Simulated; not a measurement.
AlGaN₂ (P-4m2), frozen normal mode

Level of theory: DFT r2SCAN, scalar-relativistic, plane waves, PAW. Cutoff 500 eV, Γ-centred 8×8×6 k-points, Gaussian smearing of 0.05 eV. No spin polarisation. Energies are free energies at this smearing, counted from the undisturbed cell; pressure is positive in compression.

Zero of the scan (as given, not relaxed at this level; it stands at -0.4 GPa, and it needn't be the usual structure):

```yaml
crystal:
  lattice:
    - [3.14088, 0.00000, 0.00000]
    - [0.00000, 3.14088, 0.00000]
    - [0.00000, 0.00000, 4.42384]
  atoms:
    - { symbol: Al, position: [0.50000, 0.50000, 0.50000] }
    - { symbol: Ga, position: [0.00000, 0.00000, 0.00000] }
    - { symbol: N, position: [0.50000, 0.00000, 0.73826] }
    - { symbol: N, position: [0.00000, 0.50000, 0.26174] }
```

A zone-centre mode of this cell is frozen in: each atom moves by x times its row below, so x is the largest displacement.
```
atom ux uy uz
 Al1   0.707   0.707  0.000
 Ga2  -0.386  -0.386  0.000
  N3  -0.040   0.599  0.000
  N4   0.599  -0.040  0.000
```

```tsv
x (Å)	ΔE (meV/cell)
-0.3000	648.7
-0.1500	165.1
0.0000	0.0
0.0375	10.4
0.0750	41.5
0.1125	93.1
0.1875	257.1
0.2250	368.7
0.2625	499.4
```

(1) Predict the force along the mode (eV/Å) at each point.

Results:

(1)
| x (Å) | force along the mode (eV/Å) |
| --- | --- |
| -0.3000 | 4.22 |
| -0.1500 | 2.19 |
| 0.0000 | 0.00 |
| 0.0375 | -0.55 |
| 0.0750 | -1.10 |
| 0.1125 | -1.65 |
| 0.1875 | -2.72 |
| 0.2250 | -3.23 |
| 0.2625 | -3.74 |

Timing: 9 of the runs behind this (r2SCAN single point; inputs of 4 atoms) needed 4.6 to 5.7 s of wall time each (median 4.9 s), on 1 to 2 threads of Intel Xeon 6975P-C (Granite Rapids). Launch command of the longest: `dft run input.yaml --threads 2 --pin off --max-ram 5120MiB --backend cpu --events-out ev --progress --plain --runs-dir out`. The hosts were shared, and the program was a development build.
